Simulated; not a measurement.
**Point defect: Mg on a Ga site in GaP**

Level of theory: DFT LDA, scalar-relativistic, plane waves, PAW. (420 eV cutoff, 2×2×2 k-mesh, shifted by half a step, Gaussian smearing of 0.01 eV, collinear spin in charge 0 alone)

Host crystal, relaxed:

```
Ga P
1.0
     0.00000    2.69566    2.69566
     2.69566    0.00000    2.69566
     2.69566    2.69566    0.00000
Ga P
1 1
Cartesian
  0.0000 0.0000 0.0000
  4.0435 4.0435 4.0435
```

Supercell of 32 atoms, rows in host cell vectors: -1 -1 3; -1 -1 -1; 3 -1 -1. Atoms relax at the host's cell from a start displaced at random by 0.06 Å near the defect, so other minima may exist. The cell is small, so energies carry finite-size errors of tenths of an eV. The host's Kohn–Sham gap is 1.38 eV. Charged cells are corrected for image charges with the computed static dielectric tensor (mean 12.5) and aligned with the host's potential at far atoms (alignment terms reach 0.08 eV; the program doubts the alignment in some charges, where it is up to 0.08 eV). No band-filling term is added, and the Fermi level counts from the host's valence band top.

Defect: Mg on a Ga site set at (0.000, 0.000, 0.000) of the host cell. Before relaxation its nearest neighbours are 4 P at 2.33 Å.

| charge | over the neutral state (eV) | moment (μB) | largest move (Å) | atoms near the site |
| --- | --- | --- | --- | --- |
| 0 | 0.00 | 0.50 | 0.12 | 3 P at 2.45 Å, 1 P at 2.46 Å |
| -1 | -0.26 | 0.00 | 0.10 | 4 P at 2.43 Å |

Among the charges computed the stable one is -1 at the valence band top and stays so across the gap. In charge 0 the extra carrier would gain by moving to a band edge of the host, so it isn't bound in the gap. In charge 0 the cell has partly filled bands: a level of the defect may be part filled, the carrier may sit in the host's bands, or levels may cross between the k points, so transitions that involve it are doubtful. Fractional moments come from partly filled bands of the small cell.

Cost: 3 runs of about 47 core-minutes in all, on Arm Neoverse N1 (shared hosts).